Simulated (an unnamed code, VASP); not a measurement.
## TiAl: VASP beside the unnamed code

```xyz
2
Lattice="3.1564 0.0000 0.0000 0.0000 3.1564 0.0000 0.0000 0.0000 3.1564" Properties=species:S:1:pos:R:3 pbc="T T T"
Ti    0.0000    0.0000    0.0000
Al    1.5782    1.5782    1.5782
```

The cell comes from a database or a generator and needn't be the stable form of this composition.

Alike in both runs: functional PBEsol; k mesh 14 × 14 × 14; occupations gaussian, width 0.1 eV; no spin polarisation.

The unnamed code relaxed the structure, and its values are those at the end. VASP's run is a single point on that final structure, the one shown.

|  | VASP | unnamed code |
| --- | --- | --- |
| version | VASP 6.6.1 | unnamed code |
| potentials or method | VASP PAW PBE potentials, release 64 (Ti_sv, Al) | scalar-relativistic, plane waves, PAW |
| plane-wave cutoff (eV) | 520 | 520 |
| valence electrons in the cell | 15 | 15 |

|  | VASP | unnamed code | unnamed code less VASP |
| --- | --- | --- | --- |
| gap on the k mesh at the Fermi level (eV) | none | none | - |
| pressure (GPa) | 0.0 | 0.0 | -0.07 |

A gap of «none» marks a metal or a gap that the smearing closes. With one functional, cell and mesh, what is left measures potentials, basis and numerics.

Caveats: the PAW data sets were made with another functional, which shifts forces and pressure a little (VASP).

Run times:

|  | VASP | unnamed code |
| --- | --- | --- |
| wall time | not given | 14 s |
| run on | 1 core | 1 thread |
| processor | Intel Xeon Platinum 8488C (Sapphire Rapids) | Arm Neoverse V2 |
| launch command | `mpirun -np 1 vasp_std > vasp.out` | `dft run input.yaml --threads 1 --pin off --max-ram 2048MiB --backend cpu --events-out ev --progress --plain --runs-dir out` |

Each run was timed once on a shared host, so it is rough. The unnamed code's time covers its whole relaxation, of 4 steps. The unnamed code was a development build.
